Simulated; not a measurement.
## TePd: the effect of functional

The system is TePd.

```
CELL_PARAMETERS angstrom
4.12423 0.00000 0.00000
-2.06212 3.57169 0.00000
0.00000 0.00000 5.63383
ATOMIC_POSITIONS crystal
Te 0.66667 0.33333 0.75000
Te 0.33333 0.66667 0.25000
Pd 0.00000 0.00000 0.50000
Pd 0.00000 0.00000 0.00000
```

The cell isn't the ideal one: volume scaled by 0.98.

Alike in all runs:

* Program: an electronic-structure code
* Task: single point
* Potentials or basis: all-electron LAPW, scalar-relativistic
* Cutoff: 241 eV (chosen from the basis error)
* Basis error allowed: 0.002 eV/atom
* k mesh: 7 × 7 × 5
* Occupations: fermi-dirac, width 0.05 eV
* Spin: no spin polarisation

```csv
functional,pressure (GPa)
LDA,?
PBEsol,1.7
r2SCAN,5.6
```

Question: What does the run with functional LDA give?

Answer: Pressure -1.1 GPa.

Timing: 3 timed runs behind this (inputs of 4 atoms) needed 15 to 20 s of wall time each, on 2 threads of Arm Neoverse V1. The hosts were shared, and the program was a development build.
